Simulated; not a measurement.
## ZrSc: strain energy, fitted

ZrSc, P-6m2, a = 3.267 Å, c = 5.146 Å. The structure is a Materials Project entry; whether it is the stable form wasn't checked. The program: PBE, PAW, 420 eV, Γ-centred 15×15×8 mesh on 2 atoms, Gaussian smearing 0.10 eV; no spin polarisation. Series: biaxial strain in the a-b plane, c and atoms relaxed; x is the strain in per cent. y is the free energy over the unstrained cell, V0 = 23.792 Å³/atom.

| x (%) | y (meV/atom) |
| --- | --- |
| -3.0 | ? |
| -2.0 | 7.80 |
| -1.0 | 1.94 |
| 0.0 | 0.00 |
| 1.0 | 2.15 |
| 2.0 | 8.40 |
| 3.0 | 18.66 |

Fit y = c2 x² + c3 x³ to the other rows, turn c2 into a modulus, and predict the missing energy.

Least squares on the rows shown. y = 2.0080 x² + 0.024304 x³. In eV per unit strain² c2 is 20.08; M is the biaxial modulus (E = M V0 ε²): 20.08 × 160.2 / (23.792) = 135 GPa. At x = -3.0 the fit asked for gives 17.42 meV/atom. The run gave 17.31 meV/atom, so the fit is 0.11 meV/atom too high, within twice the rms miss on the fitted rows (0.10 meV/atom).

Wall-clock times with 2 atoms in the input, where recorded: PBE single point, 9.7 s; PBE cell relaxation (6 runs), 37 to 50 s each. They ran on one thread (processor not recorded). Each time covers all that its run computed. The program was a development build.
